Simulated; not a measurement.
## An input for Ag3Sn

System: Ag3Sn, an experimental structure (space group Pmmn); the cell holds 8 atoms. Source: COD entry 9011118; the sample's temperature and pressure aren't taken into account, and it need not be the stable phase.

All numbers below come from DFT, PBE, PAW, plane waves, scalar-relativistic (development build ahead of 0.2.0).

```yaml
crystal:
  lattice:
    - [4.7802, 0.0, 0.0]
    - [0.0, 5.968, 0.0]
    - [0.0, 0.0, 5.1843]
  atoms:
    - { symbol: Ag, position: [0.0, 0.75, 0.3369] }
    - { symbol: Ag, position: [0.0, 0.25, 0.3369] }
    - { symbol: Ag, position: [0.5, 0.25, 0.6631] }
    - { symbol: Ag, position: [0.5, 0.75, 0.6631] }
    - { symbol: Ag, position: [0.5, 0.0, 0.1723] }
    - { symbol: Ag, position: [0.0, 0.5, 0.8277] }
    - { symbol: Sn, position: [0.0, 0.0, 0.8313] }
    - { symbol: Sn, position: [0.5, 0.5, 0.1687] }
hamiltonian:
  xc: pbe
  pseudopotentials: { kind: paw }
basis:
  ecutwfc: 420
kpoints:
  mp_grid: { grid: [6, 5, 6] }
scf:
  occupations: { method: fermi_dirac, width: 0.05 }
  lower_state_search: "off"
  n_extra_bands: 0
  max_iter: 70
output:
  forces: true
  stress: true
```

Command:
```sh
dft run input.yaml --threads 2 --pin off --max-ram 5120MiB --backend cpu --events-out ev --progress --plain --runs-dir out
```

Machine: 2 threads of Intel(R) Xeon(R) Platinum 8375C CPU @ 2.90GHz (Ice Lake), with other jobs on the host.

Q: Does the program run this input?

A: No, it refuses it: inconsistent input (scf.n_extra_bands, scf.occupations.method): n_bands = 71 leaves no empty band above the 71 bands per channel that the deck's 142 electrons occupy, and the occupations search for the Fermi level (a smearing at a finite width, or tetrahedra): a level found among occupied bands alone can fill a metal as an insulator [...]

Q: What has to change?

A: The setting at fault is “0 bands beyond the filled ones”: with Fermi–Dirac smearing of 0.05 eV and the automatic number of bands the same cell converges in 7 iterations, with no gap on the k-mesh. Changes that cure it: 12 bands beyond the filled ones (7 iterations).
